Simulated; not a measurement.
TiRh:

```
CELL_PARAMETERS angstrom
3.11520 0.00000 0.00000
0.00000 3.11520 0.00000
0.00000 0.00000 3.11520
ATOMIC_POSITIONS crystal
Rh 0.00000 0.00000 0.00000
Ti 0.50000 0.50000 0.50000
```

The cell comes from a database or a generator and needn't be the stable form of this composition.

Base run:

| Quantity | Value |
| --- | --- |
| Program | unnamed code |
| Functional | PBEsol |
| Potentials or basis | built-in PAW |
| Cutoff | 420 eV |
| Density cutoff | 1680 eV |
| k mesh | 9 × 9 × 9 |
| Occupations | fermi-dirac, width 0.05 eV |
| Spin | no spin polarisation |

Its results: band gap on the k mesh none (metal or under the smearing width); pressure -8.0 GPa.

Question: The run is repeated on the same cell with these changes: functional from PBEsol to LDA; occupations from fermi-dirac, width 0.05 eV to gaussian, width 0.02 eV. What comes out?

Answer: Band gap on the k mesh none (metal or under the smearing width); pressure -13.1 GPa.

Caveats: the PAW data sets come from PBE, with cores solved anew for the run's functional, which leaves a small shift of forces and pressure.

Not every run made on this cell is shown here.

Wall times with 2 atoms in the input: LDA single point, 1.2 s on one thread of Intel Xeon at 2.3 GHz; PBEsol band structure, 1.9 s on 2 threads of Intel Xeon at 2.7 GHz. Each time covers all that its run computed. The hosts were shared, so the times are rough. The program was a development build.
